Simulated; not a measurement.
TiAs:

```
CELL_PARAMETERS angstrom
3.65000 0.00000 0.00000
-1.82500 3.16099 0.00000
0.00000 0.00000 12.30000
ATOMIC_POSITIONS crystal
As 0.66667 0.33333 0.25000
As 0.33333 0.66667 0.75000
As 0.00000 0.00000 0.50000
As 0.00000 0.00000 0.00000
Ti 0.66667 0.33333 0.87500
Ti 0.33333 0.66667 0.37500
Ti 0.66667 0.33333 0.62500
Ti 0.33333 0.66667 0.12500
```

Base run:

* Program: an electronic-structure code
* Functional: PBEsol
* Potentials or basis: built-in PAW
* Cutoff: 420 eV
* Density cutoff: 1680 eV
* k mesh: 8 × 8 × 3
* Occupations: fermi-dirac, width 0.05 eV
* Spin: no spin polarisation
* Hubbard terms: Ti d U = 5 eV

Its results: band gap on the k mesh none (metal or under the smearing width); pressure 1.6 GPa; largest force 0.403 eV/Å.

The run is repeated on the same cell with these changes: hubbard terms from Ti d U = 5 eV to none; hubbard projectors from ortho-atomic (the default) to none. What comes out?

Band gap on the k mesh none (metal or under the smearing width); pressure -5.9 GPa; largest force 0.891 eV/Å.

Caveats: the PAW data sets come from PBE, with cores solved anew for the run's functional, which leaves a small shift of forces and pressure; U without spin polarisation on a metal has little footing (some runs); the U is typed as a test and isn't derived for this compound (some runs).

Not every run made on this cell is shown here.

Wall-clock times with 8 atoms in the input: PBEsol+U band structure, 11 s; PBEsol band structure, 12 s. They ran on 4 threads of Arm Neoverse V2. Launch command: `dft run input.yaml --threads 4 --pin off --max-ram 11264MiB --backend cpu --events-out ev --progress --plain --runs-dir out`. The times give a sense of scale, and aren't a controlled comparison. The hosts were shared with other jobs. The program was a development build.
